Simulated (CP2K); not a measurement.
# NaI under changes of volume

One of the cells (33.899 Å³/atom); the others are scaled copies at fixed shape and fractional positions:

```
I Na
1.0
     4.57696    0.00000    0.00000
     2.28848    3.96376    0.00000
     2.28848    1.32125    3.73707
I Na
1 1
Cartesian
  4.5770 2.6425 1.8685
  0.0000 0.0000 0.0000
```

| Item | Value |
| --- | --- |
| Program | CP2K 2026.2 |
| Functional | PBEsol |
| Potentials or basis | POTENTIAL_UZH I GTH-PBE-q7, Na GTH-PBE-q9; TZVP-MOLOPT-PBE-GTH basis |
| Density cutoff | 18368 eV |
| k mesh | 7 × 7 × 7 |
| Occupations | fermi-dirac, width 0.0259 eV |
| Spin | no spin polarisation |

| volume (Å³/atom) | energy over the lowest point (meV/atom) | pressure (GPa) | gap on the mesh (eV) |
| --- | --- | --- | --- |
| 31.865 | 5.16 | 1.1 | 3.60 |
| 32.543 | ? | ? | ? |
| 33.221 | 0.32 | 0.2 | 3.49 |
| 33.899 | 0.00 | -0.1 | 3.44 |
| 34.577 | 1.04 | -0.4 | 3.39 |
| 35.255 | 3.30 | -0.7 | 3.34 |
| 35.933 | 6.64 | -0.9 | 3.30 |

Task: What does the run at 32.543 Å³/atom give?

Result: Energy over the lowest point 1.57 meV/atom; pressure 0.6 GPa; gap on the mesh 3.54 eV.

Worked out: A Birch-Murnaghan fit of order 3 (a polynomial in V^(-2/3)) to the other rows has its minimum at 33.70 Å³/atom with B0 = V·E''(V) = 15.6 GPa (rough, since the energies scatter). It gives 1.98 meV/atom at 32.543 Å³/atom, against the run's 1.57, and -dE/dV = 0.6 GPa, against 0.6. A straight line through the other rows of the gap, of slope -2.51 eV per unit of ln V (its deformation potential), gives 3.54 eV, against the run's 3.54.

Energies are extrapolated to zero smearing.

Caveats: the potentials were made for another functional, which shifts forces and pressure; spin-orbit coupling is left out, which moves the levels of the heavy elements; the basis of atomic orbitals isn't converged, which shifts pressures, moduli and gaps.

Time and hardware: 7 timed runs behind this (PBEsol single point; inputs of 2 atoms) took 8.6 to 14 s of wall time each (median 12 s), on 2 threads of Arm Neoverse V2. Launch command: `OMP_NUM_THREADS=2 cp2k.psmp -i nai_eos.inp -o nai_eos.out`. The hosts were shared, so the times are rough.
